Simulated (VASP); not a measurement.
## NiH: equation of state with PBE

Crystal: NiH.

```
CELL_PARAMETERS angstrom
0.00000 1.83867 1.83867
1.83867 0.00000 1.83867
1.83867 1.83867 0.00000
ATOMIC_POSITIONS crystal
Ni 0.00000 0.00000 0.00000
H 0.50000 0.50000 0.50000
```

The cell comes from a database or a generator and needn't be the stable form of this composition.

| Property | Result |
| --- | --- |
| Program | VASP 6.6.1 |
| Task | equation of state |
| Functional | PBE |
| Potentials or basis | VASP PAW PBE potentials, release 64 (Ni, H) |
| Cutoff | 520 eV |
| k mesh | 12 × 12 × 12 |
| Occupations | fermi-dirac, width 0.05 eV |
| Spin | collinear spin, ferromagnetic start |
| Starting moments | [1.0, 0.0] μB |

```yaml
Equilibrium_volume: 6.45 Å³/atom
Bulk_modulus: 197 GPa
Pressure_derivative_of_the_bulk_modulus: 4.5
```

Energy against volume, from the lowest point:
```
volume (Å³/atom)  energy (meV/atom)
           5.843              42.38
           5.967              25.82
           6.092              13.72
           6.216               5.65
           6.340               1.20
           6.465               0.00
           6.589               1.71
```

All runs of the series together: 3.7 min on 1 thread of Intel(R) Xeon(R) Platinum 8488C (Sapphire Rapids), on a shared host.
